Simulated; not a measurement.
HgTe (Coloradoite):

```
CELL_PARAMETERS angstrom
0.00000 3.21450 3.21450
3.21450 0.00000 3.21450
3.21450 3.21450 0.00000
ATOMIC_POSITIONS crystal
Hg 0.00000 0.00000 0.00000
Te 0.75000 0.75000 0.75000
```

- Program: an electronic-structure code
- Task: relaxation of cell and atoms
- Functional: RPBE
- Potentials or basis: built-in PAW
- Cutoff: 420 eV (not typed: the program's choice for these potentials)
- k mesh: 7 × 7 × 7
- Occupations: fermi-dirac, width 0.05 eV
- Spin: no spin polarisation

At the start: volume 33.22 Å³/atom.

Where does the relaxation end?

It ends after 5 steps and the volume is 38.59 Å³/atom (+16.2 %); space group F-43m (No. 216, to 0.05 Å).

Step by step:
```csv
step,energy change (eV),largest force (eV/Å),volume (Å³)
1,0.0000,0.0000,66.43
2,-0.1787,0.0000,76.63
3,-0.1789,0.0000,77.03
4,-0.1789,0.0000,77.18
5,-0.1806,0.0000,77.18
```

Final structure:
```cif
data_structure
_symmetry_space_group_name_H-M 'P 1'
_symmetry_Int_Tables_number 1
_cell_length_a 4.7789
_cell_length_b 4.7789
_cell_length_c 4.7789
_cell_angle_alpha 60.000
_cell_angle_beta 60.000
_cell_angle_gamma 60.000
_cell_volume 77.18
loop_
_atom_site_label
_atom_site_type_symbol
_atom_site_fract_x
_atom_site_fract_y
_atom_site_fract_z
_atom_site_occupancy
Hg1 Hg 0.00000 0.00000 0.00000 1
Te1 Te 0.75000 0.75000 0.75000 1
```

Caveat: the volume moved by over 15 %; the plane-wave basis is chosen anew once the cell has moved, so the energies of steps on either side of that aren't comparable; the volume moved by +16 % from the deposited cell, more than functionals usually miss; the PAW data sets come from PBE, with cores solved anew for the run's functional, which leaves a small shift of forces and pressure.

Run time: the RPBE cell relaxation behind this (2 atoms in its input) took 32 s (wall time) on 2 threads of Intel Xeon at 2.5 GHz (Skylake/Cascade Lake), with a peak memory of 0.4 GiB. Command: `dft run input.yaml --threads 2 --pin off --max-ram 5632MiB --backend cpu --events-out ev --progress --plain --runs-dir out`. The host was shared, and the program was a development build.
